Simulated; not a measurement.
# What DFT gives for ScCuO2

```
CELL_PARAMETERS angstrom
3.28133 0.00000 0.00000
-1.64067 2.84172 0.00000
0.00000 0.00000 11.58409
ATOMIC_POSITIONS crystal
Cu 0.33330 0.66670 0.25000
Cu 0.66660 0.33330 0.75000
Sc 0.00000 0.00000 0.00000
Sc 0.00000 0.00000 0.50000
O 0.33330 0.66670 0.08984
O 0.66660 0.33330 0.58984
O 0.33330 0.66670 0.41016
O 0.66670 0.33340 0.91016
```

Method: r2SCAN, no spin polarisation; PAW, plane waves to 500 eV, 9×9×3 Γ-centred mesh, fermi-dirac occupations (width 0.1 eV), atoms fixed.

(1) What do density and ELF say about some of the short contacts?

(2) Metal or insulator? Give the gap.

(3) Where is the largest force?

(4) Give the Bader charges.

(5) What is the character of the valence top and the conduction bottom?

(6) What does the stress say?

Origin: a database entry at a rescaled volume.

## Answers

(1) Cu–O at 1.86 Å: least valence density 0.78 e/Å³ and ELF 0.22 there. Sc–O at 2.16 Å: least valence density 0.44 e/Å³ and ELF 0.14 there. These are pseudo-fields; inside the PAW spheres they differ from the all-electron ones.

(2) The gap is 2.54 eV, indirect (the least direct gap found is 2.55 eV). A semilocal functional usually gives too small a gap.

(3) The largest is on O6 (and as large on other atoms): 0.15 eV/Å, components (0.00, 0.00, -0.15). It makes 180° with the line to a nearest neighbour, Cu2 at 1.86 Å, pointing away from it.

(4) Bader charges in e: Sc +2.11, Cu +0.58, O -1.35. In the mean Sc gives up most and O takes most.

(5) Within 0.7 eV of the edges, the states project mainly on Cu d (74 %) and O p (17 %) below the gap and on Sc d (55 %) and Cu s (14 %) above it.

(6) The pressure is -8.4 GPa (compression positive), so with the atoms held at these fractions the cell would first shrink. The principal stresses -10.4, -7.4, -7.4 GPa differ, so its shape would change too.

The run behind this (8 atoms in its input) took 91 s of wall time on one thread (processor not recorded). The program was a development build.
